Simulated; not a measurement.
## KAs: how the energy converges with the cutoff

KAs, P1, a = 4.239 Å, b = 5.009 Å, c = 6.858 Å, α, β, γ = 89.8°, 88.8°, 90.2°. The program: PBE, PAW, cutoff varied, Γ-centred 8×6×4 mesh on 4 atoms, Gaussian smearing 0.10 eV; no spin polarisation. Single points at one geometry with displaced atoms, the cutoff alone changed; ΔE is the energy at zero smearing over the run at 600 eV. The runs up to 350 eV lie under the cutoff recommended for these PAW datasets.

| cutoff (eV) | ΔE (meV/atom) |
| --- | --- |
| 200 | 2775.58 |
| 250 | 397.23 |
| 300 | 36.78 |
| 350 | 2.62 |
| 420 | ? |

Problem. Assume ΔE falls exponentially with the cutoff, fit y = ln ΔE against x, the cutoff in eV, to the other rows, and predict the missing value.

Solution. y = 7.929, 5.985, 3.605, 0.963. Means x = 275.0, y = 4.6205; Σ(Δx)² = 12500, ΣΔxΔy = -582.0; the slope is their ratio. y = 17.42 − 0.04656 x, a factor of ten per 49 eV. At 420 eV this gives ΔE = 0.12 meV/atom. The run gave 0.37, a ratio of 0.32. Between neighbouring rows the decay runs from a factor of ten per 44 eV to one per 82 eV, so one exponential is only a rough guide. The fast fall gives way to a slow tail, so a fit to low cutoffs promises convergence too early.

Timing: 6 of the runs behind this (PBE single point; inputs of 4 atoms) needed 3.9 to 14 s of wall time each (median 6.6 s), on 2 threads (processor not recorded). The program was a development build.
